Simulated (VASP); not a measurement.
# KI: 2 changes to a working input (ion-clamped dielectric tensor)

KI, Fm-3m (no. 225), 2 atoms in the cell. HSE06, ion-clamped dielectric tensor and Born charges; PAW potentials I, K_sv (PBE set).

This input works:

INCAR:
```
  PREC = Accurate
  ENCUT = 300
  EDIFF = 1E-7
  ISMEAR = 0
  SIGMA = 0.02
  LREAL = False
  LASPH = True
  ALGO = All
  NELM = 120
  LWAVE = False
  LCHARG = False
  GGA = PE
  LHFCALC = True
  HFSCREEN = 0.2
  PRECFOCK = Normal
  LCALCEPS = True
  KPAR = 1
  EFIELD_PEAD = 3*0.01
```

KPOINTS:
```
Automatic mesh
0
Gamma
  4 4 4
  0 0 0
```

POSCAR:
```
KI
1.0
    0.0000000000      3.5075268159      3.5075268159
    3.5075268159      0.0000000000      3.5075268159
    3.5075268159      3.5075268159      0.0000000000
I K
1 1
Direct
    0.5000000000      0.5000000000      0.5000000000
    0.0000000000      0.0000000000      0.0000000000
```

Commands:
```
cat potpaw_PBE.64/I/POTCAR potpaw_PBE.64/K_sv/POTCAR > POTCAR
mpirun -np 8 vasp_std > vasp.out
```

Change A:

```
- LCALCEPS = True
+ LEPSILON = True
```

Change B:

```
- EDIFF = 1e-07
+ EDIFF = 0.01
```

How does each of the changed runs end?

## Answer

- A: VASP stops with «HF is not implemented in the linear-response routines. Please use the finite-difference versions». Perturbation theory with a hybrid.
- B: The run ends normally, but its results are wrong: Born charges off by up to 0.431 e; high-frequency dielectric tensor off by up to 4.7 % of the largest value. Loose threshold for a response.

The working inputs serve as the yardstick here. Their own meshes and cutoffs needn't be converged.

Cost: 4 timed runs behind this (inputs of 2 atoms; 1 unconverged or failed) lasted 3.2 min to 1.7 h of wall time each, on 8 MPI ranks of Intel Xeon 6975P-C (Granite Rapids). Among them: HSE06 relaxation, 1.7 h. The hosts were shared with other jobs, which can slow a run.
